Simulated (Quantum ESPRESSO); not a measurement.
LaSi2 under changes of volume

One of the cells (21.000 Å³/atom); the others are scaled copies at fixed shape and fractional positions:

```
La Si
1.0
    -2.14050    2.14050    6.87500
     2.14050   -2.14050    6.87500
     2.14050    2.14050   -6.87500
La Si
2 4
Direct
  0.75000 0.25000 0.50000
  0.00000 0.00000 0.00000
  0.58400 0.58400 0.00000
  0.33400 0.83400 0.50000
  0.16600 0.66600 0.50000
  0.41600 0.41600 0.00000
```

| Quantity | Value |
| --- | --- |
| Program | Quantum ESPRESSO 7.5 |
| Functional | LDA |
| Potentials or basis | GBRV 1.5 LDA |
| Cutoff | 612 eV |
| Density cutoff | 4898 eV |
| k mesh | 9 × 9 × 9 |
| Occupations | fermi-dirac, width 0.05 eV |
| Spin | no spin polarisation |

| volume (Å³/atom) | energy over the lowest point (meV/atom) | pressure (GPa) |
| --- | --- | --- |
| 19.740 | ? | ? |
| 20.160 | 3.47 | 2.3 |
| 20.580 | 0.00 | 0.3 |
| 21.000 | 1.48 | -1.5 |
| 21.420 | 7.40 | -3.1 |
| 21.840 | 17.28 | -4.5 |
| 22.260 | 30.75 | -5.8 |

Problem. What does the run at 19.740 Å³/atom give?

Solution. Energy over the lowest point 12.47 meV/atom; pressure 4.6 GPa.

Worked out: A Birch-Murnaghan fit of order 3 (a polynomial in V^(-2/3)) to the other rows has its minimum at 20.66 Å³/atom with B0 = V·E''(V) = 91 GPa and B' = 4.4 at fixed shape and positions, which overstates the stiffness. It gives 12.45 meV/atom at 19.740 Å³/atom, against the run's 12.47, and -dE/dV = 4.6 GPa, against 4.6.

Energies are extrapolated to zero smearing.

Time and hardware: 7 timed runs behind this (LDA single point; inputs of 6 atoms) took 3 to 4.6 min of wall time each (median 4.3 min), on 2 MPI ranks of Intel Xeon Platinum 8488C (Sapphire Rapids). Launch command: `OMP_NUM_THREADS=1 mpirun -n 2 pw.x -nk 2 -in pw.in > pw.out`. The hosts were shared with other jobs.
